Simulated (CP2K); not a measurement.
**AlAs: equation of state with PBE**

The system is AlAs.

```
As Al
1.0
     4.00279    0.00000    0.00000
     2.00140    3.46652    0.00000
     2.00140    1.15551    3.26826
As Al
1 1
Direct
  0.75000 0.75000 0.75000
  0.00000 0.00000 0.00000
```

| Quantity | Value |
| --- | --- |
| Program | CP2K 2026.2 |
| Task | equation of state |
| Functional | PBE |
| Potentials or basis | POTENTIAL_UZH As GTH-PBE-q5, Al GTH-PBE-q3; TZVP-MOLOPT-PBE-GTH basis |
| Density cutoff | 6123 eV |
| k mesh | 8 × 8 × 8 |
| Occupations | fermi-dirac, width 0.05 eV |
| Spin | no spin polarisation |
| SCF solver | diagonalisation with k points |
| Quickstep method | GPW |
| EPS_DEFAULT | 1.0E-10 |
| EPS_SCF | 1.0E-6 |
| MAX_SCF | 100 |
| SCF_GUESS | ATOMIC |
| k points reduced by the point group | yes |
| Mesh centred on Gamma | yes |
| CHOLESKY | OFF |
| EPS_EIGVAL | 1.0E-7 |
| MIXING METHOD | BROYDEN_MIXING |
| MIXING ALPHA | 0.4 |
| NBUFFER | 8 |
| NGRIDS | 5 |
| Basis sets | As TZVP-MOLOPT-PBE-GTH-q5, Al TZVP-MOLOPT-PBE-GTH-q3 |
| Potentials | As GTH-PBE-q5 of POTENTIAL_UZH, Al GTH-PBE-q3 of POTENTIAL_UZH |
| ADDED_MOS | [10] |
| REL_CUTOFF (Ry) | 60 Ry |
| MIXING BETA (1/bohr) | 1.5 1/bohr |
| CUTOFF of the grids | 450 Ry |

The equilibrium volume is 23.59 Å³/atom. The bulk modulus is 67 GPa and the pressure derivative of the bulk modulus is 4.2.

Energy against volume, from the lowest point:
```
volume (Å³/atom)  energy (meV/atom)
          21.314              54.79
          21.768              33.91
          22.221              18.49
          22.675               8.01
          23.128               1.99
          23.582               0.00
          24.035               1.66
```

All runs of the series together: 2.5 min on 1 thread of Arm Neoverse V1, with other jobs on the host.

Caveat: the basis of atomic orbitals isn't converged, which shifts pressures, moduli and gaps. Zero-point motion and thermal expansion aren't in these numbers.
